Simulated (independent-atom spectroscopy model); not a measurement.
**Photoelectron survey of KCo₂Se₂**

Material: KCo₂Se₂, density 5.16 g/cm³ (from a DFT-relaxed cell). Simulated without chemical shifts from Dirac-Slater cross sections, dipole angular factors and TPP-2M paths; analyser transmission is flat. The TPP-2M gap parameter is set to 0, which shortens the paths if the solid is an insulator. Listed are full shells bound by more than 14 eV, with kinetic energy above 150 eV and area above 1 % of the strongest (a doublet is listed only if both partners pass the cuts on binding and kinetic energy, and then whole if its stronger partner passes 1 %); Auger lines and the 2s levels of N, O and F are left out, and shallow levels are bands in real solids.

Conditions: photon energy 1486.7 eV, 54.7° between source and analyser.

```
binding energy (eV)  assignment  relative intensity
               18.3        K 3p                 2.6
               34.8        K 3s                 2.0
               54.6    Se 3d5/2                18.7
               55.5    Se 3d3/2                12.9
               58.9    Co 3p3/2                17.5
               59.9    Co 3p1/2                 9.1
              101.0       Co 3s                11.1
              160.7    Se 3p3/2                39.2
              166.5    Se 3p1/2                20.3
              229.6       Se 3s                18.1
              294.6     K 2p3/2                15.7
              297.3     K 2p1/2                 8.1
              378.6        K 2s                13.2
              778.1    Co 2p3/2               100.0
              793.2    Co 2p1/2                51.0
              925.1       Co 2s                33.9
```

**Question.** How do the shares of the listed intensity compare with the atomic fractions?

**Answer.** Co: 59.6 % of the intensity, 40.0 % of the atoms; Se: 29.2 % of the intensity, 40.0 % of the atoms; K: 11.2 % of the intensity, 20.0 % of the atoms. Subshell cross sections and mean free paths differ from peak to peak.
